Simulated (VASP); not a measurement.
# KF (Carobbiite) (Fm-3m) in VASP: further runs, part 2 of 2

VASP 6.6.1. The steps go on from the part before.

### Step 4. Phonons, PBEsol, target pressure 1.5 GPa, at which the enthalpy is minimised

POSCAR reads:

```
KF
1.0
    0.0000000000      2.6549699311      2.6549699311
    2.6549699311      0.0000000000      2.6549699311
    2.6549699311      2.6549699311      0.0000000000
  K               F
     1     1
Direct
     0.0000000000000000    0.0000000000000000    0.0000000000000000
     0.5000000000000000    0.5000000000000000    0.5000000000000000
```

INCAR.step1 reads:

```
PREC     = Accurate       # precision mode
ENCUT    = 600            # plane-wave cutoff, eV
EDIFF    = 1E-8           # SCF threshold, eV
ISMEAR   = 0              # smearing method
SIGMA    = 0.03           # smearing width, eV
LREAL    = False          # projectors in reciprocal space
LASPH    = True           # aspherical terms in the spheres
NELM     = 80             # most SCF steps
ALGO     = Fast           # electronic algorithm
ISIF     = 3              # what is computed and relaxed
LWAVE    = False          # write WAVECAR
LCHARG   = False          # write CHGCAR
GGA      = PS             # functional
PSTRESS  = 15.0         
IBRION   = 2              # ionic algorithm
NSW      = 40             # ionic steps
EDIFFG   = -0.002         # ionic threshold
```

INCAR.step2 reads:

```
PREC     = Accurate       # precision mode
ENCUT    = 600            # plane-wave cutoff, eV
EDIFF    = 1E-8           # SCF threshold, eV
ISMEAR   = 0              # smearing method
SIGMA    = 0.03           # smearing width, eV
LREAL    = False          # projectors in reciprocal space
LASPH    = True           # aspherical terms in the spheres
NELM     = 80             # most SCF steps
ALGO     = Fast           # electronic algorithm
ISIF     = 2              # what is computed and relaxed
LWAVE    = False          # write WAVECAR
LCHARG   = False          # write CHGCAR
GGA      = PS             # functional
PSTRESS  = 15.0         
IBRION   = 6              # ionic algorithm
NFREE    = 2            
POTIM    = 0.015          # step
NSW      = 1              # ionic steps
```

KPOINTS reads:

```
Automatic mesh
0
Gamma
  10 10 10
```

Potentials or basis: VASP PAW PBE potentials, release 64 (K_sv, F).

Started as:

```console
> cat potpaw_PBE.64/K_sv/POTCAR potpaw_PBE.64/F/POTCAR > POTCAR
> cp INCAR.step1 INCAR
> mpirun -np 1 vasp_std > vasp.out
> cp CONTCAR POSCAR
> cp INCAR.step2 INCAR
> mpirun -np 1 vasp_std > vasp.out
```

OUTCAR:

```text
PREC = Accurate
   ENCUT = 600
   EDIFF = 1E-8
   ISMEAR = 0
   LREAL = False
   LASPH = True
   NELM = 80
   ISIF = 2
   GGA = PS
   PSTRESS = 15.0
   IBRION = 6
   NFREE = 2
   POTIM = 0.015
   NSW = 1

 ion  position               nearest neighbor table
   1  0.000  0.000  0.000-   2 2.62   2 2.62   2 2.62   2 2.62   2 2.62   2 2.62
   2  0.500  0.500  0.500-   1 2.62   1 2.62   1 2.62   1 2.62   1 2.62   1 2.62

  LATTYP: Found a face centered cubic cell.
 ALAT       =     5.2368791971

  Lattice vectors:

 A1 = (   0.0000000000,   2.6184395986,   2.6184395986)
 A2 = (   2.6184395986,   0.0000000000,   2.6184395986)
 A3 = (   2.6184395986,   2.6184395986,   0.0000000000)

[... 714 lines left out ...]
  --------------------------------------------------------------------------------------
  -------------------------------------------------------------------------------------
  Total        0.3447914      0.3415994      0.3415994     -0.0000000      0.0000000      0.0000000
  in kB       15.3854191     15.2429832     15.2429832     -0.0000000      0.0000000      0.0000000
  external PRESSURE =       0.2904618 kB  Pullay stress =      15.0000000 kB
[... 21 lines left out ...]
  energy  without entropy=       -8.5124803366  energy(sigma->0) =       -8.51248034

  enthalpy is  TOTEN    =        -8.1763262829 eV   P V=        0.3361540537

 INTERNAL STRAIN TENSORS FROM DISPLACED ATOMS
 ============================================

 INTERNAL STRAIN TENSOR FOR ION    1 for displacements in x,y,z  (eV/Angst):
          X           Y           Z          XY          YZ          ZX
  --------------------------------------------------------------------------------
  x     0.00000     0.00000     0.00000     0.00000     0.00000     0.00000
  y     0.00000     0.00000     0.00000     0.00000     0.00000     0.00000
  z     0.00000     0.00000     0.00000     0.00000     0.00000     0.00000

 INTERNAL STRAIN TENSOR FOR ION    2 for displacements in x,y,z  (eV/Angst):
          X           Y           Z          XY          YZ          ZX
  --------------------------------------------------------------------------------
  x     0.00000     0.00000     0.00000     0.00000     0.00000     0.00000
  y     0.00000     0.00000     0.00000     0.00000     0.00000     0.00000
  z     0.00000     0.00000     0.00000     0.00000     0.00000     0.00000

 Eigenvectors and eigenvalues of the dynamical matrix
 ----------------------------------------------------

   1 f  =    6.111085 THz    38.397081 2PiTHz  203.843860 cm-1    25.273406 meV
             X         Y         Z           dx          dy          dz
      0.000000  0.000000  0.000000     0.000000    0.567133   -0.000000
      2.618440  2.618440  2.618440    -0.000000   -0.823626    0.000000
[... 21 lines left out ...]
   6 f/i=    0.035055 THz     0.220256 2PiTHz    1.169304 cm-1     0.144975 meV
             X         Y         Z           dx          dy          dz
      0.000000  0.000000  0.000000    -0.000101    0.251217   -0.784379
      2.618440  2.618440  2.618440    -0.000070    0.172983   -0.540108

 ELASTIC MODULI CONTR FROM IONIC RELAXATION (kBar)
 Direction    XX          YY          ZZ          XY          YZ          ZX
 --------------------------------------------------------------------------------
 XX           0.0000      0.0000      0.0000      0.0000      0.0000      0.0000
 YY           0.0000      0.0000      0.0000      0.0000      0.0000      0.0000
 ZZ           0.0000      0.0000      0.0000      0.0000      0.0000      0.0000
 XY           0.0000      0.0000      0.0000      0.0000      0.0000      0.0000
 YZ           0.0000      0.0000      0.0000      0.0000      0.0000      0.0000
 ZX           0.0000      0.0000      0.0000      0.0000      0.0000      0.0000
 --------------------------------------------------------------------------------
```

OSZICAR.step1:

```text
N       E                     dE             d eps       ncg     rms          rms(c)
DAV:   1     0.125032358240E+03    0.12503E+03   -0.92583E+03  1128   0.145E+03
DAV:   2    -0.430678891448E+01   -0.12934E+03   -0.11810E+03  1444   0.342E+02
DAV:   3    -0.948498082444E+01   -0.51782E+01   -0.51508E+01  1424   0.656E+01
DAV:   4    -0.964053534410E+01   -0.15555E+00   -0.15543E+00  1760   0.984E+00
[... 71 lines left out ...]
RMM:   8    -0.851493042891E+01   -0.68605E-08   -0.13130E-07  1147   0.202E-03    0.257E-04
RMM:   9    -0.851493051895E+01   -0.90044E-07   -0.48658E-08   996   0.148E-03    0.477E-04
RMM:  10    -0.851493045713E+01    0.61820E-07   -0.32032E-08   954   0.113E-03    0.120E-04
RMM:  11    -0.851493046759E+01   -0.10461E-07   -0.12625E-08   717   0.703E-04    0.440E-05
RMM:  12    -0.851493046494E+01    0.26478E-08   -0.10233E-08   640   0.565E-04
   4 F= -.81787764E+01 E0= -.81787764E+01  d E =-.750220E-02
```

It took 11 min on 1 thread of AMD EPYC 7R43 (Zen 3), shared host; peak memory 0.21 GiB.

Results:

```yaml
Relaxed_volume: 17.95 Å³/atom
Relaxed_cell: a = 3.703 Å, b = 3.703 Å, c = 3.703 Å, α = 60.00°, β = 60.00°, γ = 60.00°
Space_group_after_relaxing_to_0.05_Å: Fm-3m (No. 225)
Highest_phonon_frequency_at_Γ_LO-TO_splitting_left_out: 204 cm⁻¹
```

The path:
| step | energy change (eV) | largest force (eV/Å) | pressure (GPa) | volume (Å³) |
| --- | --- | --- | --- | --- |
| 1 | 0.0000 | 0.0000 | -0.02 | 37.43 |
| 2 | 0.0025 | 0.0000 | 0.89 | 36.47 |
| 3 | 0.0065 | 0.0000 | 1.48 | 35.93 |
| 4 | 0.0068 | 0.0000 | 1.51 | 35.91 |

Final structure:
```cif
data_structure
_symmetry_space_group_name_H-M 'P 1'
_symmetry_Int_Tables_number 1
_cell_length_a 3.7030
_cell_length_b 3.7030
_cell_length_c 3.7030
_cell_angle_alpha 60.000
_cell_angle_beta 60.000
_cell_angle_gamma 60.000
_cell_volume 35.91
loop_
_atom_site_label
_atom_site_type_symbol
_atom_site_fract_x
_atom_site_fract_y
_atom_site_fract_z
_atom_site_occupancy
K1 K 0.00000 0.00000 0.00000 1
F1 F 0.50000 0.50000 0.50000 1
```

Phonon frequencies in cm⁻¹ (negative: imaginary):
| q point | frequencies |
| --- | --- |
| (0.000, 0.000, 0.000) | -1 -1 -1 204 204 204 |

Caveat: the PAW data sets were made with another functional, which shifts forces and pressure a little.
